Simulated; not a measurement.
Te2Mo: the effect of functional

Te2Mo, a slab with vacuum:

```
Te Mo
1.0
     3.56023    0.00000    0.00000
    -1.78012    3.08325    0.00000
     0.00000    0.00000   17.52406
Te Mo
2 1
Direct
  0.33333 0.66667 0.10214
  0.33333 0.66667 0.89786
  0.00000 0.00000 0.00000
```

Alike in all runs:

| Property | Result |
| --- | --- |
| Program | unnamed code |
| Task | band structure |
| Potentials or basis | all-electron LAPW, scalar-relativistic |
| Cutoff | 239 eV (chosen from the basis error) |
| Basis error allowed | 0.002 eV/atom |
| k mesh | 9 × 9 × 2 |
| Occupations | fermi-dirac, width 0.05 eV |
| Spin | no spin polarisation |

Task: One run gave: gap on the mesh 1.04 eV; largest force 0.42 eV/Å. Which functional did it use?
A. r2SCAN
B. LDA
C. PBEsol

Result: B.

```csv
functional,gap on the mesh (eV),largest force (eV/Å)
PBEsol,1.05,0.17
LDA,1.04,0.42
r2SCAN,1.12,0.01
```

Caveats: spin-orbit coupling is left out, which moves the levels of the heavy elements.

Wall time of the runs with 3 atoms in the input: LDA band structure, 47 s; PBEsol band structure, 48 s; r2SCAN band structure, 59 s. They ran on 2 threads of Intel Xeon Platinum 8259CL (Skylake/Cascade Lake). Each time covers all that its run computed. The hosts were shared with other jobs. The program was a development build.
